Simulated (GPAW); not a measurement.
Runs of GPAW 26.7.0 on Te2Pd (Merenskyite). Symmetry: P-3m1, No. 164, trigonal system. Conventional cell: a = 4.037 Å, b = 4.037 Å, c = 5.126 Å, α = 90.00°, β = 90.00°, γ = 120.00°. Te (site symmetry 3m) is surrounded by 3 Pd at 2.66 Å. Around Pd (site symmetry -3m) lie 6 Te at 2.66 Å. 

```csv
task,level,potentials or basis,spin,cell,k mesh,cutoff (eV),maxiter,band path,band points,optimizer,fmax,gap on the mesh (eV),pressure (GPa),relaxed volume (Å³/atom),largest force (eV/Å)
band structure,RPBE,"the program's PAW data sets (release 1.2.1) made for this functional, pw",off,as given,8 × 8 × 5,600,150,"GMKGALHA,LM,KH",80,-,-,-,(b),-,1.00
relaxation of cell and atoms,RPBE,"the program's PAW data sets (release 1.2.1) made for this functional, pw",off,relaxed,8 × 8 × 5,600,150,-,-,FIRE,0.01 eV/Å,none,0.0,(a),-
band structure,PBEsol,"PAW data sets generated in the run's folder for this functional, pw","SOC, no magnetisation",as given,6 × 6 × 4,600,150,"GMKGALHA,LM,KH",100,-,-,-,1.8,-,0.68
single point,PBE,"GPAW PAW data sets (gpaw-data 1.2.1), pw",off,as given,6 × 6 × 4,450,120,-,-,-,-,none,5.9,-,(c)
relaxation of cell and atoms,BLYP,"PAW data sets generated in the run's folder for this functional, pw",off,relaxed,8 × 8 × 5,600,150,-,-,BFGS,0.05 eV/Å,none,0.2,28.00,0.02
band structure,revPBE,"the program's PAW data sets (release 1.2.1) made for this functional, pw",off,as given,8 × 8 × 5,600,150,"GMKGALHA,LM,KH",60,-,-,-,7.9,-,0.98
```

Alike in all rows: smearing fermi-dirac 0.05 eV.

Task: Fill in the values left out.

Result: (a) 26.03; (b) 8.5; (c) 0.92.

Caveats: the cell's inner coordinates are idealised or old, which leaves forces on the atoms (some runs); spin-orbit coupling is left out, which moves the levels of the heavy elements (some runs); the real-space grid changes only in steps as the cell moves (some runs); spin-orbit coupling was added after a scalar SCF, so levels and gaps hold it while energy, forces, pressure and moments don't (some runs); this program's spin-orbit splittings come out too wide for heavy elements (some runs); the cutoff is short for stress and forces, so pressures can be off by a GPa or more (some runs); the volume moved by over 15 % at a fixed basis, so the end points are rough (some runs).

A k mesh can miss the band edges, and rows without SOC leave out spin-orbit coupling on Pd, Te.

A gap of «none» marks a metal or a gap under the smearing width.

Wall times with 3 atoms in the input: PBE single point, 31 s; revPBE band structure, 1.8 min; RPBE band structure, 2.1 min; PBEsol band structure, 2.2 min; BLYP cell relaxation, 11 min; RPBE cell relaxation, 20 min. They ran on one thread of various Arm Neoverse and Intel Xeon processors. This isn't a like-for-like benchmark. The hosts were shared, so the times are rough.
